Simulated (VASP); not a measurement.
Wanted: the native input for a VASP 6.6.1 run.

* Task: single point
* Functional: PBEsol
* Potentials or basis: VASP PAW PBE potentials, release 64 (Pt, S, Se)
* Cutoff: 520 eV
* k mesh: 6 × 6 × 4
* Occupations: gaussian, width 0.05 eV
* Spin: collinear spin, twin_end start
* Starting moments: [1.49, 1.02, 0.94] μB
* Fixed moment: 4.4 μB
* Hubbard terms: Pt d U = 8.0 eV
* Dipole correction: no
* Further INCAR settings: ALGO = Normal; EDIFF = 1e-07; NBANDS = 22

The structure of PtSeS lies in POSCAR:

```
PtSeS
1.0
    3.6824825000      0.0000000000      0.0000000000
   -1.8412412500      3.1891233900      0.0000000000
    0.0000000000      0.0000000000      5.4263786700
Pt S Se
1 1 1
Direct
    0.3333333333      0.6666666667      0.0080690000
    0.6666666667      0.3333333333      0.2302610000
    0.0000000000      0.0000000000      0.7616700000
```

The cell comes from a database or a generator and needn't be the stable form of this composition.

These files were run (other wordings do the same):

INCAR

```
  ALGO = Normal
  EDIFF = 1E-7
  ENCUT = 520
  GGA = PS
  ISIF = 2
  ISMEAR = 0
  ISPIN = 2
  LASPH = True
  LCHARG = False
  LDAU = True
  LDAUJ = 0 0 0
  LDAUL = 2 -1 -1
  LDAUPRINT = 1
  LDAUTYPE = 2
  LDAUU = 8 0 0
  LMAXMIX = 4
  LORBIT = 11
  LREAL = False
  LWAVE = False
  MAGMOM = 1.49 1.02 0.94
  NBANDS = 22
  NELM = 150
  NUPDOWN = 4.4
  PREC = Accurate
  SIGMA = 0.05
```

KPOINTS

```
k-points
0
Gamma
  6 6 4
```

Potentials or basis: VASP PAW PBE potentials, release 64 (Pt, S, Se).

Run with:

```sh
$ cat potpaw_PBE.64/Pt/POTCAR potpaw_PBE.64/S/POTCAR potpaw_PBE.64/Se/POTCAR > POTCAR
$ mpirun -np 1 vasp_std > vasp.out
```

It gave:

The pressure is 6.1 GPa, the largest force is 1.301 eV/Å and the net moment is 4.40 μB per cell. The site moments are Pt +1.54; S +0.92; Se +0.99 μB and the valence electrons inside the program's atomic spheres are Pt 10.06; S 3.53; Se 3.72.

Caveat: the PAW data sets were made with another functional, which shifts forces and pressure a little; this functional lacks dispersion, which binds the layers, so the pressure and a relaxed spacing across them are unreliable; the total moment is fixed, so each spin has its own Fermi level.

It took 2.7 min on 1 thread of AMD EPYC 7571 (shared host), peak memory 0.19 GiB.
